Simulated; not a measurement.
Input and command of a plane-wave DFT calculation:

```yaml
crystal:
  lattice:
    - [1.816178, -2.117624, 0.0]
    - [1.816178, 2.117624, 0.0]
    - [0.0, 0.0, 3.803934]
  atoms:
    - { symbol: Ti, position: [0.5, 0.5, 0.0] }
    - { symbol: Si, position: [0.0, 0.0, 0.5] }
basis:
  ecutwfc: 420
kpoints:
  mp_grid: { grid: [6, 6, 6] }
hamiltonian:
  xc: pbe
scf:
  occupations: { method: gaussian, width: 0.1 }
output:
  forces: true
  stress: true
  eigenvalues: true
```

```bash
dft run input.yaml --threads 1 --pin off --max-ram 2560MiB --backend cpu --events-out ev --progress --plain --runs-dir out
```

Processor: Intel(R) Xeon(R) Platinum 8175M CPU @ 2.50GHz (Skylake/Cascade Lake), 1 thread, on a host shared with other jobs.

Question: Estimate time, memory and problem size.

Answer: About 2.2 s on 1 thread of Intel(R) Xeon(R) Platinum 8175M CPU @ 2.50GHz (Skylake/Cascade Lake), with other jobs on the host, peak memory 0.36 GiB. It solves 12 bands at 52 k points (the mesh reduced by the symmetry that the task leaves, which can be less than the crystal's) with about 573 plane waves, in 6 SCF iterations.
